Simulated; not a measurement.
Runs of the program on Si. The structure is tetragonal, space group I4_1/amd (No. 141). The conventional cell has a = 4.743 Å, b = 4.743 Å, c = 2.659 Å, α = 90.00°, β = 90.00°, γ = 90.00°. Around Si (site symmetry -4m2) lie 6 Si at 2.46 to 2.66 Å. This isn't the form of Si at room conditions, which is diamond.

| task | level | cutoff (eV) | points for each segment of the path | gap on the mesh (eV) | pressure (GPa) | V0 of scaled cells (Å³/atom) | B0 (GPa) |
| --- | --- | --- | --- | --- | --- | --- | --- |
| band structure | LDA | 420 | 14 | none | -0.9 | - | - |
| equation of state | r2SCAN | 500 | - | - | - | 15.27 | (b) |
| equation of state | LDA | 420 | - | - | - | 14.84 | (a) |
| band structure | r2SCAN | 500 | 14 | none | 2.4 | - | - |

Alike in all rows: potentials or basis built-in PAW; no spin polarisation; cell as given; k mesh 11 × 11 × 11; smearing fermi-dirac 0.05 eV.

Fill in the values left out.

(a) 117; (b) 111.

Caveats: the PAW data sets come from PBE, with cores solved anew for the run's functional, which leaves a small shift of forces and pressure (some runs); the cell was scaled at fixed shape and fractional positions, which overstates the stiffness of a crystal with free parameters, most of all of layers and chains (some runs); the PAW data sets were made with another functional, which shifts forces and pressure a little (some runs).

A gap of «none» marks a metal or a gap under the smearing width.

Wall times with 2 atoms in the input: LDA band structure, 2 s; r2SCAN band structure, 3.6 s; LDA equation of state, 8.5 s; r2SCAN equation of state, 19 s. They ran on 2 threads of AMD EPYC 7R13 (Zen 3). This isn't a like-for-like benchmark. The hosts were shared, and the program was a development build.
